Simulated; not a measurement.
# LaI (P6_3/mmc): a single-point run

Wanted: a converged single-point run for LaI (P6_3/mmc), and a check of what comes out. The structure is shown as the input types it.

Program: an electronic-structure code. Level of theory: DFT PBE, scalar-relativistic, plane waves, PAW. These are calculated values, not measurements.

1 further run of the same task is left out (set aside as unsound or not needed). Runs told in other sessions of the task aren't counted.

## (1) The structure to begin with

The structure is hexagonal, space group P6_3/mmc (No. 194). The conventional cell has a = 3.977 Å, b = 3.977 Å, c = 9.713 Å, α = 90.00°, β = 90.00°, γ = 120.00°. La (site symmetry -3m) is surrounded by 6 I at 3.34 Å. I (site symmetry -6m2) has 6 La at 3.34 Å in its first shell of neighbours.

As a file:

```
CELL_PARAMETERS angstrom
3.97729 0.00000 0.00000
-1.98864 3.44443 0.00000
0.00000 0.00000 9.71280
ATOMIC_POSITIONS crystal
La 0.00000 0.00000 0.00000
La 0.00000 0.00000 0.50000
I 0.33333 0.66667 0.25000
I 0.66667 0.33333 0.75000
```

## (2) The calculation

Contents of input.yaml:

```yaml
crystal:
  lattice:
    - [3.977286033218, 0.0, 0.0]
    - [-1.988643016609, 3.444430742884, 0.0]
    - [0.0, 0.0, 9.712799267]
  atoms:
    - { symbol: La, position: [0.0, 0.0, 0.0] }
    - { symbol: La, position: [0.0, 0.0, 0.5] }
    - { symbol: I, position: [0.3333333333333, 0.6666666666667, 0.25] }
    - { symbol: I, position: [0.6666666666667, 0.3333333333333, 0.75] }
basis:
  ecutwfc: 420
  ecutrho_ratio: 4
kpoints:
  mp_grid: { grid: [10, 10, 4] }
hamiltonian:
  xc: pbe
scf:
  occupations: { method: fermi_dirac, width: 1.0 }
  max_iter: 100
output:
  forces: true
  stress: true
```

Command:

```console
$ dft run input.yaml --threads 2 --pin off --max-ram 2662MiB --backend cpu --events-out ev --progress --plain --runs-dir out
```

**Question.** How will this run end, and is anything wrong with its input?

The program finished normally. Convergence says nothing about whether the input makes sense.

In the input, scf.occupations.method is fermi_dirac; scf.occupations.width is 1.0. Occupations are smeared over electronvolts, wider than many features of the bands. A Fermi-Dirac width of 1 eV is an electron temperature of 11600 K.

To check: set scf.occupations.method to gaussian and scf.occupations.width to 0.05.

Of two timed runs behind this (inputs of 4 atoms), the shorter took 12 s of wall time and the longer 31 s, on 2 threads of Arm Neoverse V2. Among them: PBE single point, 31 s. The hosts were shared with other jobs. The program was a development build.
